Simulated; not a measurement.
**GaP (F-43m), symmetry broken, then relaxed**

Level of theory: DFT PBE, scalar-relativistic, plane waves, PAW. Settings: plane waves to 420 eV, k-mesh 8×8×8 (Γ-centred), Gaussian smearing 0.05 eV. No spin polarisation. Energies are free energies at this smearing, counted from the undisturbed cell; pressure is positive in compression.

The starting cell (relaxed at this level):

```yaml
crystal:
  lattice:
    - [0.00000, 2.75254, 2.75254]
    - [2.75254, 0.00000, 2.75254]
    - [2.75254, 2.75254, 0.00000]
  atoms:
    - { symbol: Ga, position: [0.00000, 0.00000, 0.00000] }
    - { symbol: P, position: [0.75000, 0.75000, 0.75000] }
```

The atoms are displaced (Å, in the unstrained cell):

```
atom ux uy uz
 Ga1  -0.007   0.008   0.012
  P2   0.007  -0.008  -0.012
```

The atoms are then relaxed in that fixed cell.

Problem. Does the relaxation return to the undisturbed structure?

Solution. Yes (up to a choice of domain or origin): same space group and volume, and an energy 0.0 meV/atom from it. The disturbance itself cost 2.5 meV/atom. The final space group reads F-43m (tolerance 0.05 Å) and the volume changes by 0.00 %.

Final structure:

```yaml
crystal:
  lattice:
    - [0.00000, 2.75254, 2.75254]
    - [2.75254, 0.00000, 2.75254]
    - [2.75254, 2.75254, 0.00000]
  atoms:
    - { symbol: Ga, position: [0.00001, 0.00000, 0.00000] }
    - { symbol: P, position: [0.74999, 0.75000, 0.75000] }
```

The relaxation, step by step (energy from the first step):

```
step  ΔE (meV/atom) largest force component (eV/Å) pressure (GPa)
   1            0.0                           0.234             n/a
   2           -2.1                           0.092             n/a
   3           -2.5                           0.000             n/a
   4           -2.5                           0.000             n/a
```

Wall-clock times with 2 atoms in the input, where recorded: PBE single point (2 runs), 1.7 to 6.9 s each on 1 to 2 threads; PBE relaxation, 27 s on 2 threads. They ran on Arm Neoverse V2 or virtual AMD Turin (Zen 5). Launch command of the longest: `dft run input.yaml --threads 2 --pin off --max-ram 5120MiB --backend cpu --events-out ev --progress --plain --runs-dir out`. The times give a sense of scale, and aren't a controlled comparison. The hosts were shared with other jobs. The program was a development build.
